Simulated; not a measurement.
EuMg2Bi2, explained

**The experiment.** The Crystallography Open Database holds a measured cell of trigonal EuMg2Bi2 (space group P-3m1) at 173 K (2011, doi:10.1021/ic2016808): a, c = 4.772, 7.837 Å, 30.90 Å³/atom.

Computed with an electronic-structure code (plane waves, PAW, 500 eV cutoff): r²SCAN, scalar-relativistic, collinear spin, Γ-centred 8×8×4 mesh, 0.05 eV Gaussian smearing. The datasets are the program's generated set soft_2.

The chain of runs began from a measured cell (COD), expanded in volume.

The relaxed structure (symmetry read at 0.01 Å). The structure is trigonal, space group P-3m1 (No. 164). Conventional cell: a = 4.797 Å, b = 4.797 Å, c = 7.861 Å, α = 90.00°, β = 90.00°, γ = 120.00°. Eu (site symmetry -3m) is surrounded by 6 Bi at 3.39 Å. Mg (site symmetry 3m) is surrounded by 4 Bi at 2.93 to 2.97 Å. Around Bi (site symmetry 3m) lie 4 Mg at 2.93 to 2.97 Å. (Shells end 15 % past the nearest neighbour.)

Q: Should it be a metal or an insulator?

A: Formal charges Eu²⁺, Mg²⁺, Bi³⁻ leave Eu²⁺ with an open 4f⁷ shell. A part-filled shell gives a gap only if something splits it: here on each such atom exchange fills one spin channel and leaves the other empty, so the half-filled shell acts almost as a closed one, and the gap is 0.16 eV.

Q: What moment should the f shell carry?

A: Hund's first rule gives Eu²⁺ with 7 f electrons 7 unpaired spins, a spin moment of 7 μB; the run has 6.95 μB on Eu (atomic spheres) and 6.98 f electrons on orthogonalised orbitals. The moment is close to the ion's, so in this run the shell is localised and nearly fully polarised.

Q: How ionic is it?

A: Bader charges against formal ones: Eu +1.33 (+2), Mg +1.52 (+2), Bi −2.19 (−3). The cations give up 73 % of the formal charge; Bader charges stay under formal ones because the anions' density reaches into the cations' basins.

Q: How stiff is it, in energy terms?

A: B0·V0 = 37.7 GPa × 31.31 Å³ = 7.37 eV/atom sets the scale: near the minimum ΔE ≈ ½ B0 V0 x², with x = V/V0 − 1, and a pressure of 0.4 GPa squeezes the volume by about 1 %. At the ends of the curve: x = −3.9 % predicts 5.7 meV/atom and the run gives 6.1; x = +7.1 % predicts 18.4 meV/atom and the run gives 16.3. The lopsidedness is anharmonic: atoms resist being pushed together more than being pulled apart.

All results together:

```
Volume                                                : 31.33 Å³/atom
Band gap                                              : 0.16 eV
Smallest direct gap                                   : 0.28 eV (over both spins)
Magnetic state                                        : ferromagnetic (the only order tried)
Site spin moments                                     : Eu 6.95 μB
Spin moment of the cell                               : 7.00 μB
Bader charges                                         : Eu 1.33; Mg 1.52; Bi -2.19 e
f electrons (orthogonalised atomic orbitals)          : Eu 6.98
Formation energy from the elements (0 K, uncorrected) : -0.74 eV/atom
Bulk modulus (Birch–Murnaghan)                        : 38 GPa
Pressure derivative B0′                               : 4.2
```

**Comparison.** The computed cell (4.797, 7.861 Å, 31.33 Å³/atom) differs from the database's by +1.4 % in volume, about +0.5 % in length. The static lattice lacks zero-point motion and thermal expansion, roughly 0.6 to 1.5 % in volume at 173 K by Grüneisen's rule, γ·3k_BT/(B0·V0) with γ of 1 to 2.5, so this level's own overestimate is larger than the figure, nearer 2.0 to 2.9 %.

Semilocal functionals without a U place occupied f levels too high and empty ones too low, so gaps that touch them come out too small. For elements this heavy, spin–orbit coupling would shift levels and gaps; it isn't included here. The run wasn't fully tested for a lower electronic state. Site moments are of spin, integrated over atomic spheres. Spin–orbit coupling shifts the heavy anion's p levels by more than this gap and may close it. No antiparallel order was tried.

Cost: 6 of the runs behind this (inputs of 5 atoms) took 63 to 78 s of wall time each (median 65 s), on 4 threads of Arm Neoverse V2. Launch command: `dft run input.yaml --threads 4 --pin off --max-ram 7168MiB --backend cpu --events-out ev --progress --plain --runs-dir out`. The hosts were shared, and the program was a development build.
